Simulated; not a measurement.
Clean, relaxed (110) surface of SrTiO3, space group Pm-3m (No. 221) (top face towards +c; atoms held fixed, by place in the list: 1, 2, 3, 4, 5, 6, 7):

```
CELL_PARAMETERS angstrom
3.89112 0.00000 0.00000
0.00000 5.50287 0.00000
0.00000 0.00000 23.87859
ATOMIC_POSITIONS crystal
O 0.50000 0.25000 0.35597
O 0.50000 0.75000 0.35597
Sr 0.00000 0.50000 0.41358
Ti 0.50000 0.00000 0.41358
O 0.00000 0.00000 0.41358
O 0.50000 0.75000 0.47119
O 0.50000 0.25000 0.47119
Sr 0.00000 0.00000 0.51619
Ti 0.50000 0.50000 0.52202
O 0.00000 0.50000 0.53151
O 0.50000 0.25595 0.59428
O 0.50000 0.74405 0.59428
Sr 0.00000 0.50000 0.63312
Ti 0.50000 0.00000 0.64141
O 0.00000 0.00000 0.66035
```

Computed with DFT PBEsol, scalar-relativistic, plane waves, PAW. Plane waves to 420 eV, a k mesh through Γ of 7×5×1 on the computed 15-atom cell and Gaussian smearing (0.05 eV); no spin polarisation. The cell repeats along c with a dipole correction in the vacuum.

With the adsorbate the run is spin-polarised, so any moments that the slab's own atoms take up count into E_ads.

E_ads counts from the clean slab and the free adsorbate (spin-polarised where it has unpaired electrons); negative means bound. With the adsorbate the cell is lengthened along c to keep the vacuum.

(1) Cu (atom) is put at the hollow (Sr-Ti) at (0.25, 0.75) site, one adsorbate per 21.4 Å². What structure does it relax to?

Each end is the local minimum or symmetric point that its start leads to. This ideal cut is polar: the work functions of its two faces differ by 6.0 eV. Real polar faces reconstruct or get covered, and then bind electron donors or acceptors far more weakly. The slab is only 6.9 Å thick, so the energies aren't converged with thickness.

For at least one of the starts the bottom face's work function also shifts by over 0.1 eV: the slab is too thin to screen the adsorbate, so the work functions aren't converged with thickness.

Spin polarisation was left out for SrTiO3 (a zero moment there is imposed), and a magnetic state may lie lower.

Answers

(1) E_ads = -3.15 eV. Contacts: Cu–Ti 2.60 Å, Cu–Sr 3.14 Å.

```
CELL_PARAMETERS angstrom
3.89112 0.00000 0.00000
0.00000 5.50287 0.00000
0.00000 0.00000 25.87859
ATOMIC_POSITIONS crystal
O 0.50000 0.25000 0.32846
O 0.50000 0.75000 0.32846
Sr 0.00000 0.50000 0.38162
Ti 0.50000 0.00000 0.38162
O 0.00000 0.00000 0.38162
O 0.50000 0.75000 0.43478
O 0.50000 0.25000 0.43478
Sr 0.00070 0.99808 0.47806
Ti 0.49980 0.49914 0.48164
O 0.99954 0.50388 0.49029
O 0.49795 0.28482 0.55020
O 0.49986 0.77415 0.54282
Sr 0.99928 0.51207 0.58709
Ti 0.50253 0.00611 0.58979
O 0.99798 0.02982 0.60184
Cu 0.49633 0.72807 0.67115
```

Cost: 3 runs of about 34 core-minutes in all, on AMD EPYC 9R45 (Zen 5) (shared hosts).